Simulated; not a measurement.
TaTi$_{3}$: what symmetry allows forces and stress to be

```xyz
4
Lattice="4.1331 0.0000 0.0000 0.0000 4.1331 0.0000 0.0000 0.0000 4.1331" Properties=species:S:1:pos:R:3 pbc="T T T"
Ti    0.0000    2.0665    2.0665
Ti    2.0665    0.0000    2.0665
Ti    2.0665    2.0665    0.0000
Ta    0.0450    0.0000    0.0000
```

These are results of DFT PBE, scalar-relativistic, plane waves, PAW, not measurements.

Cutoff 420 eV; k points 10×10×10 on the computed 4-atom cell (Γ-centred); Gaussian smearing, width 0.10 eV; no spin polarisation.

This distorted cell has space group P4mm, with 8 operations.

Without a calculation: in which directions can each atom feel a force?

A force must be left unchanged by every operation that keeps its atom in place, so it lies in the space that those operations leave fixed. Atoms that the group maps onto each other feel forces of one size.
```tsv
atom	site symmetry	operations at the site	equivalent to atom	allowed force (Cartesian)
Ti1	4mm	8	1	along (1.00, 0.00, 0.00)
Ti2	2mm.	4	2	along (1.00, 0.00, 0.00)
Ti3	2mm.	4	2	along (1.00, 0.00, 0.00)
Ta4	4mm	8	4	along (1.00, 0.00, 0.00)
```

That leaves 3 independent force components of 12, tied by 1 condition that the forces sum to zero, so 2 remain. A relaxation in this cell that keeps the symmetry moves the atoms in these directions alone.

And the stress tensor?

It must be invariant under the point group, which leaves 2 independent components: yz, xz, xy vanish; yy = zz.

Do the computed values obey this?

Yes. Forces (eV/Å):
```
Ti1 -0.010  0.000  0.000
Ti2  0.162  0.000  0.000
Ti3  0.162  0.000  0.000
Ta4 -0.315  0.000  0.000
```

Stress (GPa, compression positive, xx yy zz yz xz xy): 0.05 -0.03 -0.03 0.00 0.00 0.00. The program imposes the same operations on density, forces and stress, so this confirms the analysis and is no independent test of the calculation.

Spin–orbit coupling is left out, which can shift energies with elements as heavy as these.

Timing: the PBE single point behind this (4 atoms in its input) took 14 s on one thread (processor not recorded). The command was `dft run input.yaml --threads 1 --pin off --max-ram 1331MiB --backend cpu --events-out ev --progress --plain --runs-dir out`. The program was a development build.
